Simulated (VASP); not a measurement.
The system is CrClO, a slab with vacuum.

```
Cr Cl O
1.0
     3.19008    0.00000    0.00000
     0.00000    3.86656    0.00000
     0.00000    0.00000   23.06696
Cr Cl O
2 2 2
Direct
  0.50000 0.50000 0.46270
  0.00000 0.00000 0.53730
  0.00000 0.50000 0.38892
  0.50000 0.00000 0.61108
  0.50000 0.00000 0.48223
  0.00000 0.50000 0.51777
```

Base run:

* Program: VASP 6.6.1
* Functional: HSE06
* Potentials or basis: VASP PAW PBE potentials, release 64 (Cr_pv, Cl, O)
* Cutoff: 520 eV
* k mesh: 6 × 6 × 1
* Occupations: gaussian, width 0.05 eV
* Spin: collinear spin, ferromagnetic start
* Starting moments: [3.0, 3.0, 0.0, 0.0, 0.0, 0.0] μB

Its results: band gap on the k mesh 3.35 eV, indirect (least direct gap 3.52 eV); net moment 6.00 μB per cell; site moments Cr +2.92; Cl -0.02; O -0.02 μB.

Question: The run is repeated on the same cell with these changes: functional from HSE06 to PBE; k mesh from 6 × 6 × 1 to 14 × 12 × 1. What comes out?

Answer: Band gap on the k mesh 0.71 eV, indirect (least direct gap 0.85 eV); net moment 6.00 μB per cell; site moments Cr +2.85; Cl +0.00; O -0.01 μB.

Several settings changed at once, so the effect can't be laid on one alone.

Caveats: only a ferromagnetic start was run, and an antiferromagnetic order may lie lower in energy.

A k mesh can miss the band edges.

Wall times with 6 atoms in the input: PBE single point, 5.7 min; HSE06 single point, 84 min. They ran on 4 MPI ranks of Intel Xeon 6975P-C (Granite Rapids). Launch command: `mpirun -np 4 vasp_std > vasp.out`. The times give a sense of scale, and aren't a controlled comparison. The hosts were shared, so the times are rough.
